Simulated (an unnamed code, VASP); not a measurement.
# Two plane-wave programs on SnS

```
Sn S
1.0
     0.00000    2.95688    2.95688
     2.95688    0.00000    2.95688
     2.95688    2.95688    0.00000
Sn S
1 1
Direct
  0.50000 0.50000 0.50000
  0.00000 0.00000 0.00000
```

Change from the starting cell: volume scaled by 1.06.

Alike in both runs: task single point; functional PBE; k mesh 8 × 8 × 8; occupations fermi-dirac, width 0.05 eV; no spin polarisation.

```csv
,VASP,unnamed code
version,VASP 6.6.1,unnamed code
potentials or method,"VASP PAW PBE potentials, release 64 (Sn_d, S)",unnamed-code PAW
plane-wave cutoff (eV),520,420
valence electrons in the cell,20,20
```

```tsv
	VASP	unnamed code	unnamed code less VASP
gap on the k mesh at the Fermi level (eV)	0.36	0.36	+0.001
least direct gap on the mesh (eV)	0.36	0.36	+0.001
pressure (GPa)	-1.8	-1.8	+0.04
```

With one functional, cell and mesh, what is left measures potentials, basis and numerics.

Caveats: spin-orbit coupling is left out, which moves the levels of the heavy elements. A k mesh can miss the band edges.

Cost of the runs:

|  | VASP | unnamed code |
| --- | --- | --- |
| wall time | not given | 1.6 s |
| run on | 1 core | 1 thread |
| processor | Intel Xeon Platinum 8488C (Sapphire Rapids) | Intel Xeon at 2.3 GHz |
| launch command | `mpirun -np 1 vasp_std > vasp.out` | `dft run input.yaml --threads 1 --pin off --max-ram 3584MiB --backend cpu --events-out ev --progress --plain --runs-dir out` |

Each run was timed once on a host shared with other jobs, which can slow it. A run may also have computed things that aren't shown. The unnamed code was a development build.
